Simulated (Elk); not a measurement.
**CdTe: equation of state with PBEsol**

**The experiment to reproduce.**

“Multiscale insight into the Cd1-xZnxTe vibrational-mechanical properties -- High-pressure experiments and ab initio calculations”, 2023, arxiv:2306.14539 quotes, for a powder of CdTe: bulk modulus 42 ± 2 GPa.

Crystal: CdTe.

```
Te Cd
1.0
     0.00000    3.20500    3.20500
     3.20500    0.00000    3.20500
     3.20500    3.20500    0.00000
Te Cd
1 1
Direct
  0.75000 0.75000 0.75000
  0.00000 0.00000 0.00000
```

```
Program             : Elk 11.2.3 (patched build)
Task                : equation of state
Functional          : PBEsol
Potentials or basis : APW+lo converged
rgkmax              : 10
k mesh              : 7 × 7 × 7
Occupations         : fermi-dirac, width 0.05 eV
Spin                : no spin polarisation
```

| Quantity | Value |
| --- | --- |
| Equilibrium volume | 34.18 Å³/atom |
| Bulk modulus | 41 GPa |
| Pressure derivative of the bulk modulus | 5.0 |

Energy against volume, from the lowest point:
| volume (Å³/atom) | energy (meV/atom) |
| --- | --- |
| 30.947 | 47.78 |
| 31.605 | 29.05 |
| 32.263 | 15.41 |
| 32.922 | 6.40 |
| 33.580 | 1.36 |
| 34.239 | 0.00 |
| 34.897 | 1.81 |

All runs of the series together: 8.4 min on 4 threads of Arm Neoverse V1, on a shared host.

Against the measured bulk modulus of CdTe, 42 GPa (powder; quoted in “Multiscale insight into the Cd1-xZnxTe vibrational-mechanical properties -- High-pressure experiments and ab initio calculations”, 2023, arxiv:2306.14539), the calculated 41 GPa is off by -2.5 %. The fit is for a static lattice scaled at fixed shape and fixed fractional positions.

The run has no spin-orbit coupling, so splittings on Te are missing.
